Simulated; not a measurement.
Simulated. Plane-wave DFT: natural occupations of the f shells on orthogonalised atomic orbitals at the end of the run, rising, by spin; atoms or cell relaxed as the task says.

```
cell
1.0
     0.0000    0.0000   -7.2615
     4.5033   -7.8000    0.0000
    -9.0067    0.0000    0.0000
As Cd Eu
8 7 4
Direct
  0.2441 0.3328 0.1617
  0.2410 0.8333 0.1667
  0.2410 0.3333 0.6667
  0.2410 0.8333 0.6667
  0.7646 0.1754 0.3399
  0.7700 0.6589 0.3347
  0.7534 0.1656 0.8383
  0.7590 0.6667 0.8333
  0.6359 0.8333 0.1667
  0.6359 0.3333 0.6667
  0.6359 0.8333 0.6667
  0.3624 0.1656 0.3380
  0.3738 0.6653 0.3297
  0.3585 0.1732 0.8307
  0.3641 0.6667 0.8333
  0.0000 0.5000 0.0000
  0.0000 0.0000 0.0000
  0.0000 0.5000 0.5000
  0.0000 0.0000 0.5000
```

Starting moments (μB): Eu number 1 7.49, Eu number 2 7.49, Eu number 3 7.49, Eu number 4 7.49; others 0.

cell charge: 0 e
spin: collinear
scf start: atoms
lower state search: off
functional: PBE
wave cutoff: 420 eV
k mesh: 3, 3, 3
k shift: 0, 0, 0 mesh steps
gaussian smearing: 0.05 eV
task: relax atoms

Results:

```tsv
shell atom	shell element	shell spin	shell occupation 1 (e)	shell occupation 2 (e)	shell occupation 3 (e)	shell occupation 4 (e)	shell occupation 5 (e)	shell occupation 6 (e)	shell occupation 7 (e)
16	Eu	up	0.9	0.93	0.95	0.99	0.99	0.99	1
16	Eu	down	0	0	0	0	0.01	0.01	0.01
17	Eu	up	0.9	0.93	0.95	0.99	0.99	0.99	1
17	Eu	down	0	0	0	0	0.01	0.01	0.01
18	Eu	up	0.9	0.93	0.95	0.99	0.99	0.99	1
18	Eu	down	0	0	0	0	0.01	0.01	0.01
19	Eu	up	0.91	0.91	0.93	0.99	0.99	0.99	1
19	Eu	down	0	0	0	0	0.01	0.01	0.01
```

Caveats: 4f shell without a U, which puts 4f levels too near the Fermi level; occupations loosely converged; open f or d shells may hold a state above the lowest; the supercell is small.

Wall times: PBE single point (20 atoms), 17 s; PBE cell relaxation (5 atoms), 19 s; PBE relaxation (19 atoms), 4 min. They ran on 8 threads of Intel Xeon 6975P-C (Granite Rapids). Launch command: `dft run input.yaml --threads 8 --pin off --max-ram 14336MiB --backend cpu --events-out ev --progress --plain --runs-dir out`. The times give a sense of scale, and aren't a controlled comparison. The hosts were shared, so the times are rough. The program was a development build.
